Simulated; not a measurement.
## MnSe under changes of volume

One of the cells (24.642 Å³/atom); the others are scaled copies at fixed shape and fractional positions:

```
CELL_PARAMETERS angstrom
0.00000 2.91000 2.91000
2.91000 0.00000 2.91000
2.91000 2.91000 0.00000
ATOMIC_POSITIONS crystal
Se 0.75000 0.75000 0.75000
Mn 0.00000 0.00000 0.00000
```

```yaml
Program: an electronic-structure code
Functional: LDA
Potentials_or_basis: built-in PAW
Cutoff: "420 eV (not typed: the program's choice for these potentials)"
k_mesh: 7 × 7 × 7
Occupations: fermi-dirac, width 0.05 eV
Spin: collinear spin, ferromagnetic start
Starting_moments: "[0.0, 4.0] μB"
```

```tsv
volume (Å³/atom)	energy over the lowest point (meV/atom)	pressure (GPa)	moment (μB per cell)
23.164	0.00	-1.2	4.59
23.656	4.56	-1.9	4.66
24.149	11.25	-2.6	4.73
24.642	19.90	-3.3	4.78
25.135	30.79	-4.0	4.82
25.628	44.17	-4.7	4.85
26.121	?	?	?
```

Q: What does the run at 26.121 Å³/atom give?

A: Energy over the lowest point 59.25 meV/atom; pressure -5.2 GPa; moment 4.89 μB per cell.

Worked out: A Birch-Murnaghan fit of order 3 (a polynomial in V^(-2/3)) to the other rows has no minimum within the range. It gives 59.88 meV/atom at 26.121 Å³/atom, against the run's 59.25, and -dE/dV = -5.5 GPa, against -5.2. A parabola through the other rows of the moment, of slope 0.0248 μB per Å³/atom there, extrapolates to 4.87 μB, against the run's 4.89.

Energies are extrapolated to zero smearing.

Caveats: a cell with one magnetic atom can't hold antiferromagnetic order, which such compounds often take; the PAW data sets come from PBE, with cores solved anew for the run's functional, which leaves a small shift of forces and pressure.

Time and hardware: 7 timed runs behind this (LDA single point; inputs of 2 atoms) took 4.1 to 5.9 s of wall time each (median 5 s), on one thread of Intel Xeon at 2.3 GHz. Launch command: `dft run input.yaml --threads 1 --pin off --max-ram 3584MiB --backend cpu --events-out ev --progress --plain --runs-dir out`. The hosts were shared, so the times are rough. The program was a development build.
